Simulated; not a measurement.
# ZrSeS: the effect of functional

The system is ZrSeS.

```xyz
3
Lattice="3.6993 0.0000 0.0000 -1.8497 3.2037 0.0000 0.0000 0.0000 6.1506" Properties=species:S:1:pos:R:3 pbc="T T T"
Zr    0.0000    0.0000    0.0769
Se    1.8497    1.0679    4.6337
S     0.0000    2.1358    1.4399
```

The cell comes from a database or a generator and needn't be the stable form of this composition.

The cell isn't the ideal one: volume scaled by 0.96.

Alike in all runs:

* Program: an electronic-structure code
* Task: single point
* Potentials or basis: all-electron LAPW, scalar-relativistic
* Basis error allowed: 0.002 eV/atom
* k mesh: 8 × 8 × 5
* Occupations: fermi-dirac, width 0.05 eV
* Spin: no spin polarisation

```tsv
functional	cutoff	gap on the mesh (eV)	pressure (GPa)	largest force (eV/Å)
LDA	219 eV (chosen from the basis error)	?	?	?
PBEsol	220 eV (chosen from the basis error)	0.59	1.0	0.38
r2SCAN	220 eV (chosen from the basis error)	0.97	3.8	0.47
```

Problem. What does the run with functional LDA give?

Solution. gap on the mesh 0.56 eV; pressure -1.1 GPa; largest force 0.21 eV/Å.

Caveats: an odd mesh through Γ misses points on the zone boundary, where band edges often lie; this functional lacks dispersion, which binds the layers, so the pressure and a relaxed spacing across them are unreliable (some runs).

Wall times with 3 atoms in the input: LDA single point, 20 s; PBEsol single point, 23 s; r2SCAN single point, 27 s. They ran on 2 threads of Arm Neoverse V1. Launch command: `dft run input.yaml --threads 2 --pin off --max-ram 6144MiB --backend cpu --events-out ev --progress --plain --runs-dir out`. Each time covers all that its run computed. The hosts were shared, so the times are rough. The program was a development build.
